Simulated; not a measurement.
Theory: DFT PBE, scalar-relativistic, plane waves, PAW. Settings: cutoff 420 eV, Γ-centred meshes spaced at most about 0.3 Å⁻¹, and about 0.25 Å⁻¹ or finer for metals (2π included), Gaussian smearing. No spin polarisation.

Temperature and zero-point effects are left out.

Question: Order these relaxed structures of Zr2S by energy, lowest first, with the energy over the lowest of them.
A.

```
Zr S
1.0
    12.36606    0.00000    0.00000
     0.00000   15.34925    0.00000
     0.00000    0.00000    3.54239
Zr S
24 12
Direct
  0.65679 0.47486 0.50000
  0.34321 0.52514 0.50000
  0.84321 0.97486 0.00000
  0.15679 0.02514 0.00000
  0.57410 0.25104 0.50000
  0.42590 0.74896 0.50000
  0.92590 0.75104 0.00000
  0.07409 0.24896 0.00000
  0.08569 0.41837 0.50000
  0.91431 0.58163 0.50000
  0.41431 0.91837 0.00000
  0.58569 0.08163 0.00000
  0.96623 0.10928 0.50000
  0.03377 0.89072 0.50000
  0.53377 0.60928 0.00000
  0.46623 0.39072 0.00000
  0.29835 0.29574 0.50000
  0.70165 0.70426 0.50000
  0.20165 0.79574 0.00000
  0.79835 0.20426 0.00000
  0.37337 0.08065 0.50000
  0.62663 0.91935 0.50000
  0.12663 0.58065 0.00000
  0.87337 0.41935 0.00000
  0.92212 0.29115 0.50000
  0.07788 0.70885 0.50000
  0.57788 0.79115 0.00000
  0.42212 0.20885 0.00000
  0.74624 0.07950 0.50000
  0.25376 0.92050 0.50000
  0.75376 0.57950 0.00000
  0.24624 0.42050 0.00000
  0.18012 0.15228 0.50000
  0.81988 0.84772 0.50000
  0.31988 0.65228 0.00000
  0.68012 0.34772 0.00000
```

B.

```
Zr S
1.0
     3.55996    0.00000    0.00000
     0.00000    3.55996    0.00000
     0.00000    0.00000    4.99462
Zr S
2 1
Direct
  0.50000 0.50000 0.50000
  0.00000 0.00000 0.00000
  0.50000 0.50000 0.00000
```

Answer: A (0 meV/atom), B (223 meV/atom). Forms: A Pnnm; B P4/mmm. Counting S atoms around Zr (those within 1.25 times the shortest such distance or 1.15 times the sum of covalent radii, 1.27 where that leaves under three; a slash parts the counts of unlike sites): A has Zr 3/4/5; B has Zr 2/4. Origin: A, reached from a Materials Project cell; B, invented.

Cells relaxed within their symmetry can be saddle points. Some types were kept out of the candidates beforehand, so the set may lack a known form.
